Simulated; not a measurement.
## O-17 NMR of the central transition in P₂O₅

Cell: a computed structure from the Materials Project (it need not be an observed phase).

Space group Pnma (No. 62); a = 9.1916, b = 4.8900, c = 7.2068 Å.

```
site  Wyckoff  site symmetry       x       y       z
  P1       4c            .m.  0.2454  0.2500  0.7147
  P5       4c            .m.  0.4016  0.2500  0.3502
  O9       4c            .m.  0.2788  0.2500  0.5008
 O13       4c            .m.  0.3645  0.2500  0.8446
 O17       4c            .m.  0.5523  0.2500  0.4104
 O21       8d              1  0.1390  0.9985  0.7236
```

One atom of each set is listed.

Computed with an electronic-structure code: DFT, r2SCAN, plane waves and PAW, scalar-relativistic, 500 eV cutoff, Γ-centred 3×4×3 k-points, Fermi–Dirac smearing 0.02 eV.

O-17 has I = 5/2 and Q = -25.58 mb (Pyykkö 2018); at 9.4 T its Larmor frequency is ν₀ = 54.3 MHz. Only the quadrupole interaction is simulated: positions count from each site's isotropic chemical shift, and J coupling is left out, as are shift anisotropy and dipolar coupling, which fast spinning averages.

(1) Give C_Q, η, the quadrupolar product P_Q = |C_Q|(1 + η²/3)^½, the second-order isotropic shift and the breadth of the pattern (fast magic-angle spinning) for each O site.

Answers

(1) 

```tsv
site	first shell	C_Q (MHz)	η	P_Q (MHz)	δ_QIS (ppm)	breadth (kHz)
O9	2 P at 1.57 Å, angle 145°	-9.36	0.21	9.43	-181	22.3
O13	1 P at 1.44 Å	-4.25	0.16	4.27	-37.2	4.52
O17	1 P at 1.45 Å	-4.96	0.17	4.98	-50.6	6.16
O21	2 P at 1.56–1.57 Å, angle 141°	-9.35	0.23	9.43	-181	22.3
```

δ_QIS = −(ν_Q²/30ν₀²)[I(I+1) − 3/4](1 + η²/3) × 10⁶ ppm with ν_Q = 3|C_Q|/[2I(2I−1)]; it falls as 1/B₀² in ppm, and the breadth as 1/B₀ in kHz.

The broadest static pattern spans 61 kHz. The table holds for spinning faster than that; slower spinning leaves sidebands.

At O9 and O21 V_zz runs parallel to the line that joins its two neighbours (within 1°) in each case. At O13 and O17 V_zz points along its bond to P (within 2°) in each case.

Hardware: 1 thread of Intel Xeon Platinum 8488C (Sapphire Rapids) (x86_64; 16 cores open to the job, memory cap 2.5 GiB, no GPU), a shared host with a load of 0.3 a core. Wall time 59 s, CPU time 59 s, peak memory 1.3 GiB.
